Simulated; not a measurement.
V: one input, then a changed one

The cell is the one relaxed in the Materials Project (mp-146), not relaxed further here; entries there can be hypothetical. The listed cell was then made from it by scaling, straining or moving an atom.

First run: DFT, r2SCAN, all-electron LAPW, scalar-relativistic.

Command: `dft run input.yaml --threads 1 --pin off --max-ram 2048MiB --backend cpu --events-out ev --progress --plain --runs-dir out` The run took about 9.4 s on 1 thread of a shared machine.

```yaml
crystal:
  lattice:
    - [-1.5204462189, 1.5204462189, 1.5204462189]
    - [1.5204462189, -1.5204462189, 1.5204462189]
    - [1.5204462189, 1.5204462189, -1.5204462189]
  atoms:
    - { symbol: V, position: [0.0, 0.0, 0.0] }
kpoints:
  mp_grid: { grid: [15, 15, 15] }
scf:
  occupations: { method: fermi_dirac, width: 0.03 }
hamiltonian:
  xc: r2scan
  pseudopotentials: { kind: all_electron, lapw: { basis_error: 0.00025 } }
output:
  forces: true
  stress: true
  eigenvalues: true
```

Result: converged; pressure -10.29 GPa; 7 SCF iterations.

Spin polarisation is left out, and whether a magnetic state lies lower isn't shown here.

A second run of a changed input logged this at its end:

```
Error: inconsistent input (scf.occupations.method, magnetization): a σ = 0 step fill (method: fixed, or a smearing width below the step floor) cannot realise an odd electron count (13) without a locked total moment — the per-k integer fill puts the same N_el/2 bands in each spin channel; set magnetization.spin_polarized: true with magnetization.spin_locking.lock_magnetization: hard and an odd magnetization.initial_magnetization (the unpaired electron then fills one channel), or use a smearing method with a finite width, such as fermi_dirac
```

Q: What was wrong with the input?

A: Fixed occupations whatever the gap, by this change (others could give a like log):
```diff
@@ -9,5 +9,6 @@
   mp_grid: { grid: [15, 15, 15] }
 scf:
-  occupations: { method: fermi_dirac, width: 0.03 }
+  occupations: { method: fixed }
+  max_iter: 60
 hamiltonian:
   xc: r2scan
```
